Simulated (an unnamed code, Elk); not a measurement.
# Do Elk and the unnamed code agree on NaF (Fm-3m)?

```yaml
crystal:
  lattice:
    - [0.00000, 2.32000, 2.32000]
    - [2.32000, 0.00000, 2.32000]
    - [2.32000, 2.32000, 0.00000]
  atoms:
    - { symbol: Na, position: [0.00000, 0.00000, 0.00000] }
    - { symbol: F, position: [0.50000, 0.50000, 0.50000] }
```

Cell and positions are as listed in the database, not relaxed. Both programs use LDA, scalar-relativistic bands, a 8×8×8 mesh for the density and a 16×16×16 mesh for the levels. Elk 11.2.3 with local patches: APW+lo, RKmax 7.5, extra and conduction local orbitals on the fine mesh. The unnamed code: LAPW with a basis error target of 1 meV/atom.

(1) Elk gives a gap of 5.947 eV and a least direct gap of 5.947 eV on the mesh. What does the unnamed code give?

(2) How do the interband spectra along x compare, as means of ε₂ over windows of 3 eV (independent particles; Gaussian lines of σ = 0.15 eV in the unnamed code, Lorentzian lines of half width 0.14 eV in Elk)?

(3) How do the band masses at Γ compare (mₑ, negative for holes; Cartesian directions; Elk from fits to levels on short lines; the unnamed code from band slopes)?

## Answers

(1) 5.944 and 5.944 eV: differences of -3 and -3 meV.

(2) 

| window (eV) | Elk | unnamed code | unnamed code/Elk |
| --- | --- | --- | --- |
| 3 to 6 | 0.03 | 0.01 | – |
| 6 to 9 | 0.63 | 0.65 | 1.03 |
| 9 to 12 | 0.96 | 0.98 | 1.02 |
| 12 to 15 | 1.19 | 1.22 | 1.02 |
| 15 to 18 | 0.82 | 0.81 | 0.99 |
| 18 to 21 | 0.92 | 0.95 | 1.03 |
| 21 to 24 | 0.45 | 0.44 | 0.99 |

Lorentzian tails move some weight between windows, most of all next to a gap or a strong peak.

(3) 

```csv
side,direction,branch from the edge,Elk,unnamed code
conduction,100,1,0.547,0.551
conduction,110,1,0.548,0.551
conduction,111,1,0.549,0.551
```

Further branches (9) aren't compared: Elk's levels there step or bend so that two fits differ by over 2.5 %, or its lines don't pass them; those are likely the poorer matches.

Limits of these numbers: semilocal gaps are low, and what follows the gap (onsets, screening, light masses) shifts with it; without spin-orbit coupling, bands that meet at the valence top are not the light and heavy holes of experiment.

Time and hardware (inputs of 2 atoms): wall time on one thread of Arm Neoverse V1, LDA band structure in the unnamed code, 47 s. The times give a sense of scale. The hosts were shared, so the times are rough. The unnamed code was a development build.
